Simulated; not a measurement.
# AlCd3: what symmetry allows forces and stress to be

```
CELL_PARAMETERS angstrom
-2.17856 2.16847 4.58203
2.17856 -2.16847 4.58203
2.26631 2.25622 -4.58203
ATOMIC_POSITIONS crystal
Al 0.00000 0.00000 0.00000
Cd 0.78959 0.28959 0.50000
Cd 0.21041 0.71041 0.50000
Cd 0.50000 0.50000 0.00000
```

Method: DFT PBEsol, scalar-relativistic, plane waves, PAW.

Plane waves to 420 eV, a k mesh through Γ of 12×12×12 on the computed 4-atom cell and Gaussian smearing (0.10 eV); no spin polarisation.

This distorted cell has space group C2/m, with 4 operations.

Task: Without a calculation: in which directions can each atom feel a force?

Result: A force must be left unchanged by every operation that keeps its atom in place, so it lies in the space that those operations leave fixed. Atoms that the group maps onto each other feel forces of one size.
```tsv
atom	site symmetry	operations at the site	equivalent to atom	allowed force (Cartesian)
Al1	2/m	4	1	none
Cd2	2	2	2	along (0.00, 0.00, 1.00)
Cd3	2	2	2	along (0.00, 0.00, 1.00)
Cd4	2/m	4	4	none
```

That leaves 1 independent force component of 12. A relaxation in this cell that keeps the symmetry moves the atoms in these directions alone.

Task: And the stress tensor?

Result: It must be invariant under the point group, which leaves 4 independent components: yz, xz vanish.

Task: Do the computed values obey this?

Result: Yes. Forces (eV/Å):
```
Al1  0.000  0.000  0.000
Cd2  0.000  0.000 -0.559
Cd3  0.000  0.000  0.559
Cd4  0.000  0.000  0.000
```

Stress (GPa, compression positive, xx yy zz yz xz xy): -4.43 -2.07 -3.63 0.00 0.00 0.13. The program imposes the same operations on density, forces and stress, so this confirms the analysis and is no independent test of the calculation.

The PBEsol single point behind this (4 atoms in its input) took 44 s of wall time on one thread (processor not recorded). Launch command: `dft run input.yaml --threads 1 --pin off --max-ram 1331MiB --backend cpu --events-out ev --progress --plain --runs-dir out`. The program was a development build.
